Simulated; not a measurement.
# GeSe2: convergence and cost

The task, for GeSe2: sweep the length of the Broyden history, then test the mixing preconditioner.

Computed with an electronic-structure code (DFT PBE, scalar-relativistic, plane waves, PAW, unless a step's input says otherwise).

1 further run of the same task is left out (set aside as unsound or not needed).

### 1 The structure to begin with

It takes space group I-42d (No. 122, tetragonal). The conventional cell has a = 5.937 Å, b = 5.937 Å, c = 9.571 Å, α = 90.00°, β = 90.00°, γ = 90.00°. Around Ge (site symmetry -4) lie 4 Se at 2.37 Å. Se (site symmetry 2) has 2 Ge at 2.37 Å as nearest neighbours.

Structure file:

```cif
data_structure
_symmetry_space_group_name_H-M 'I-42d'
_symmetry_Int_Tables_number 122
_cell_length_a 5.9366
_cell_length_b 5.9366
_cell_length_c 9.5713
_cell_angle_alpha 90.000
_cell_angle_beta 90.000
_cell_angle_gamma 90.000
_cell_volume 337.33
loop_
_atom_site_label
_atom_site_type_symbol
_atom_site_symmetry_multiplicity
_atom_site_Wyckoff_symbol
_atom_site_fract_x
_atom_site_fract_y
_atom_site_fract_z
_atom_site_occupancy
Ge1 Ge 4 a 0.00000 0.50000 0.25000 1
Se1 Se 8 d 0.25000 0.26204 0.37500 1
```

Source of the structure: the Materials Project (structure only). It is taken as it stands there.

### 2 The base run, which the others are set against

Input file input.yaml:

```yaml
crystal:
  lattice:
    - [-2.9683150457, 2.9683150457, 4.7856540259]
    - [2.9683150457, -2.9683150457, 4.7856540259]
    - [2.9683150457, 2.9683150457, -4.7856540259]
  atoms:
    - { symbol: Ge, position: [0.75, 0.25, 0.5] }
    - { symbol: Ge, position: [0.0, 0.0, 0.0] }
    - { symbol: Se, position: [0.63704322, 0.625, 0.51204322] }
    - { symbol: Se, position: [0.375, 0.88704322, 0.01204322] }
    - { symbol: Se, position: [0.875, 0.36295678, 0.98795678] }
    - { symbol: Se, position: [0.11295678, 0.125, 0.48795678] }
basis:
  ecutwfc: 420
kpoints:
  mp_grid: { grid: [6, 6, 6] }
hamiltonian:
  xc: pbe
scf:
  occupations: { method: gaussian, width: 0.02 }
output:
  forces: true
  stress: true
  eigenvalues: true
  populations: true
  write_density: true
  write_potential: true
  elf: true
  volumetric_format: npy
```

Its results, from an earlier run: -5077.9646 eV/atom at zero smearing, pressure 2.07 GPa, largest force 0.293 eV/Å, gap on the mesh 1.66 eV, in 7 SCF cycles and 29 s.

### 3 Length of the Broyden history set to 2

Changes to input.yaml since step 2:

```diff
@@ -20,2 +20,6 @@
   occupations: { method: gaussian, width: 0.02 }
+  mixing: { ndim: 2, algorithm: broyden }
+  max_iter: 120
+  lower_state_search: "off"
+  initial_density: { chi_scale: 0, normalization: atom }
 output:
@@ -24,6 +28 @@
   eigenvalues: true
-  populations: true
-  write_density: true
-  write_potential: true
-  elf: true
-  volumetric_format: npy
```

On the command line:

```sh
> dft run input.yaml --threads 1 --pin off --max-ram 2560MiB --backend cpu --events-out ev --progress --plain --runs-dir out
```

Log, cut to the lines that bear on the results:

```text
Warning: RAYON_NUM_THREADS=1 ignored (pool sized by the plan → 1); use --threads N
[...]
Pseudopotentials: kind: paw
Pseudopotential: Ge, paw, valence charge 14, recommended cutoff 420 eV (normal), Ge.paw
Pseudopotential: Se, paw, valence charge 16, recommended cutoff 420 eV (normal), Se.paw
Functional definition: PBE
[...]
Crystal: 6 atoms, lattice volume = 168.664 Å³
Basis set: ecut = 420 eV, 3283 PW (Γ), exchange–correlation on 90×90×90 points (8 copies of the dense FFT grid, shifted against one another)
Bands: 56, of which v1, the nominal top of the filled ones, is band 46 counted from 1 (45 counted from 0)
Symmetry: 8 space group operations
Space group: I-42d (ITA 122), of the structure as read, at distance tolerance 5.5e-5 Å
k-points: 30 of 216 (time reversal used)
[...]
SCF iter   1: F=—  HF=-30468.165848 eV  |F-HF|=—  |Δ(HF+E_count)|=         —  Δρ=3.13e-2  dr2=1.75e0  ethr=3.10e-3  ⟨swp⟩=6.3  Hψ=6196  notcnv=0
[...]
SCF iter  10: F=-30467.787787 eV  HF=-30467.787787 eV  |F-HF|=1.25e-7  |Δ(HF+E_count)|=   5.12e-7  Δρ=5.94e-6  dr2=7.08e-8  ethr=1.09e-10  ⟨swp⟩=7.8  Hψ=6343  notcnv=0
[...]
SCF converged after 10 iterations
Stability not checked: this state was not tested for a lower state beside it, because the mixer in use, unlike msr1, does not test its closes by its own steps (another_mixer; see scf.mixing.algorithm and scf.lower_state_search)
Free energy (F): -30467.787787 eV
[...]
E sigma→0 (E₀):  -30467.787787 eV
Fermi energy:    6.363628 eV
[...]
--- Forces (eV/Å), atoms counted from 1 ---
  atom   1  Ge     0.00000000     0.00000000    -0.00000000
  atom   2  Ge    -0.00000000     0.00000000    -0.00000000
  atom   3  Se     0.00000000    -0.29335236    -0.00000000
  atom   4  Se    -0.29335236     0.00000000     0.00000000
  atom   5  Se     0.29335236    -0.00000000    -0.00000000
  atom   6  Se     0.00000000     0.29335236     0.00000000
[...]
--- Stress (GPa, compression-positive) ---
        2.240600      -0.000000      -0.000000
       -0.000000       2.240600       0.000000
       -0.000000       0.000000       1.713982
  P = ⅓ Tr σ = 2.0651 GPa (20.651 kbar)
--- Band table (eV; the first three rows and the last of 30) ---
[...]
```

Wall time 21 s (1 thread of Arm Neoverse V2, shared host); peak memory 0.47 GiB.

Result: -5077.9646 eV/atom at zero smearing, pressure 2.07 GPa, largest force 0.293 eV/Å and a gap of 1.66 eV on the mesh.

### 4 Length of the Broyden history set to 3

Changes to input.yaml since step 3:

```diff
@@ -20,3 +20,3 @@
   occupations: { method: gaussian, width: 0.02 }
-  mixing: { ndim: 2, algorithm: broyden }
+  mixing: { ndim: 3, algorithm: broyden }
   max_iter: 120
```

On the command line:

```sh
> dft run input.yaml --threads 1 --pin off --max-ram 2560MiB --backend cpu --events-out ev --progress --plain --runs-dir out
```

Log, cut to the lines that bear on the results:

```text
Warning: RAYON_NUM_THREADS=1 ignored (pool sized by the plan → 1); use --threads N
[...]
Pseudopotentials: kind: paw
Pseudopotential: Ge, paw, valence charge 14, recommended cutoff 420 eV (normal), Ge.paw
Pseudopotential: Se, paw, valence charge 16, recommended cutoff 420 eV (normal), Se.paw
Functional definition: PBE
[...]
Crystal: 6 atoms, lattice volume = 168.664 Å³
Basis set: ecut = 420 eV, 3283 PW (Γ), exchange–correlation on 90×90×90 points (8 copies of the dense FFT grid, shifted against one another)
Bands: 56, of which v1, the nominal top of the filled ones, is band 46 counted from 1 (45 counted from 0)
Symmetry: 8 space group operations
Space group: I-42d (ITA 122), of the structure as read, at distance tolerance 5.5e-5 Å
k-points: 30 of 216 (time reversal used)
[...]
SCF converged after 10 iterations
Stability not checked: this state was not tested for a lower state beside it, because the mixer in use, unlike msr1, does not test its closes by its own steps (another_mixer; see scf.mixing.algorithm and scf.lower_state_search)
Free energy (F): -30467.787787 eV
[...]
E sigma→0 (E₀):  -30467.787787 eV
Fermi energy:    6.363617 eV
[...]
--- Forces (eV/Å), atoms counted from 1 ---
  atom   1  Ge     0.00000000     0.00000000    -0.00000000
  atom   2  Ge    -0.00000000     0.00000000    -0.00000000
  atom   3  Se     0.00000000    -0.29335918    -0.00000000
  atom   4  Se    -0.29335918     0.00000000     0.00000000
  atom   5  Se     0.29335918    -0.00000000    -0.00000000
  atom   6  Se    -0.00000000     0.29335918     0.00000000
[...]
--- Stress (GPa, compression-positive) ---
        2.240583      -0.000000      -0.000000
        0.000000       2.240583       0.000000
       -0.000000       0.000000       1.714063
  P = ⅓ Tr σ = 2.0651 GPa (20.651 kbar)
--- Band table (eV; the first three rows and the last of 30) ---
[...]
```

Wall time 21 s (1 thread of Arm Neoverse V2, shared host); peak memory 0.47 GiB.

Read-out: -5077.9646 eV/atom at zero smearing, pressure 2.07 GPa, largest force 0.293 eV/Å and a gap of 1.66 eV on the mesh.

### 5 Length of the Broyden history: 8

Changes to input.yaml since step 4:

```diff
@@ -20,3 +20,3 @@
   occupations: { method: gaussian, width: 0.02 }
-  mixing: { ndim: 3, algorithm: broyden }
+  mixing: { ndim: 8, algorithm: broyden }
   max_iter: 120
```

On the command line:

```sh
> dft run input.yaml --threads 1 --pin off --max-ram 2560MiB --backend cpu --events-out ev --progress --plain --runs-dir out
```

Log, cut to the lines that bear on the results:

```text
Warning: RAYON_NUM_THREADS=1 ignored (pool sized by the plan → 1); use --threads N
[...]
Pseudopotentials: kind: paw
Pseudopotential: Ge, paw, valence charge 14, recommended cutoff 420 eV (normal), Ge.paw
Pseudopotential: Se, paw, valence charge 16, recommended cutoff 420 eV (normal), Se.paw
Functional definition: PBE
[...]
Crystal: 6 atoms, lattice volume = 168.664 Å³
Basis set: ecut = 420 eV, 3283 PW (Γ), exchange–correlation on 90×90×90 points (8 copies of the dense FFT grid, shifted against one another)
Bands: 56, of which v1, the nominal top of the filled ones, is band 46 counted from 1 (45 counted from 0)
Symmetry: 8 space group operations
Space group: I-42d (ITA 122), of the structure as read, at distance tolerance 5.5e-5 Å
k-points: 30 of 216 (time reversal used)
[...]
SCF converged after 9 iterations
Stability not checked: this state was not tested for a lower state beside it, because the mixer in use, unlike msr1, does not test its closes by its own steps (another_mixer; see scf.mixing.algorithm and scf.lower_state_search)
Free energy (F): -30467.787787 eV
[...]
E sigma→0 (E₀):  -30467.787787 eV
Fermi energy:    6.363637 eV
[...]
--- Forces (eV/Å), atoms counted from 1 ---
  atom   1  Ge     0.00000000     0.00000000    -0.00000000
  atom   2  Ge    -0.00000000     0.00000000    -0.00000000
  atom   3  Se     0.00000000    -0.29336490    -0.00000000
  atom   4  Se    -0.29336490     0.00000000     0.00000000
  atom   5  Se     0.29336490     0.00000000    -0.00000000
  atom   6  Se     0.00000000     0.29336490     0.00000000
[...]
--- Stress (GPa, compression-positive) ---
        2.240566       0.000000      -0.000000
        0.000000       2.240566       0.000000
       -0.000000       0.000000       1.714016
  P = ⅓ Tr σ = 2.0650 GPa (20.650 kbar)
--- Band table (eV; the first three rows and the last of 30) ---
[...]
```

It took 20 s on 1 thread of Arm Neoverse V2, shared host; peak memory 0.48 GiB.

Read-out: -5077.9646 eV/atom at zero smearing, pressure 2.07 GPa, largest force 0.293 eV/Å and a gap of 1.66 eV on the mesh.

### 6 Length of the Broyden history set to 16

Changes to input.yaml since step 5:

```diff
@@ -20,3 +20,3 @@
   occupations: { method: gaussian, width: 0.02 }
-  mixing: { ndim: 8, algorithm: broyden }
+  mixing: { ndim: 16, algorithm: broyden }
   max_iter: 120
```

On the command line:

```sh
> dft run input.yaml --threads 1 --pin off --max-ram 2560MiB --backend cpu --events-out ev --progress --plain --runs-dir out
```

Log, cut to the lines that bear on the results:

```text
Warning: RAYON_NUM_THREADS=1 ignored (pool sized by the plan → 1); use --threads N
[...]
Pseudopotentials: kind: paw
Pseudopotential: Ge, paw, valence charge 14, recommended cutoff 420 eV (normal), Ge.paw
Pseudopotential: Se, paw, valence charge 16, recommended cutoff 420 eV (normal), Se.paw
Functional definition: PBE
[...]
Crystal: 6 atoms, lattice volume = 168.664 Å³
Basis set: ecut = 420 eV, 3283 PW (Γ), exchange–correlation on 90×90×90 points (8 copies of the dense FFT grid, shifted against one another)
Bands: 56, of which v1, the nominal top of the filled ones, is band 46 counted from 1 (45 counted from 0)
Symmetry: 8 space group operations
Space group: I-42d (ITA 122), of the structure as read, at distance tolerance 5.5e-5 Å
k-points: 30 of 216 (time reversal used)
[...]
SCF converged after 9 iterations
Stability not checked: this state was not tested for a lower state beside it, because the mixer in use, unlike msr1, does not test its closes by its own steps (another_mixer; see scf.mixing.algorithm and scf.lower_state_search)
Free energy (F): -30467.787787 eV
[...]
E sigma→0 (E₀):  -30467.787787 eV
Fermi energy:    6.363637 eV
[...]
--- Forces (eV/Å), atoms counted from 1 ---
  atom   1  Ge     0.00000000     0.00000000    -0.00000000
  atom   2  Ge    -0.00000000     0.00000000    -0.00000000
  atom   3  Se     0.00000000    -0.29336490    -0.00000000
  atom   4  Se    -0.29336490     0.00000000     0.00000000
  atom   5  Se     0.29336490     0.00000000    -0.00000000
  atom   6  Se     0.00000000     0.29336490     0.00000000
[...]
--- Stress (GPa, compression-positive) ---
        2.240566       0.000000      -0.000000
        0.000000       2.240566       0.000000
       -0.000000       0.000000       1.714016
  P = ⅓ Tr σ = 2.0650 GPa (20.650 kbar)
--- Band table (eV; the first three rows and the last of 30) ---
[...]
```

It took 20 s on 1 thread of Arm Neoverse V2, shared host; peak memory 0.48 GiB.

Result: -5077.9646 eV/atom at zero smearing, pressure 2.07 GPa, largest force 0.293 eV/Å and a gap of 1.66 eV on the mesh.

(Part 1 of 2 ends here.)
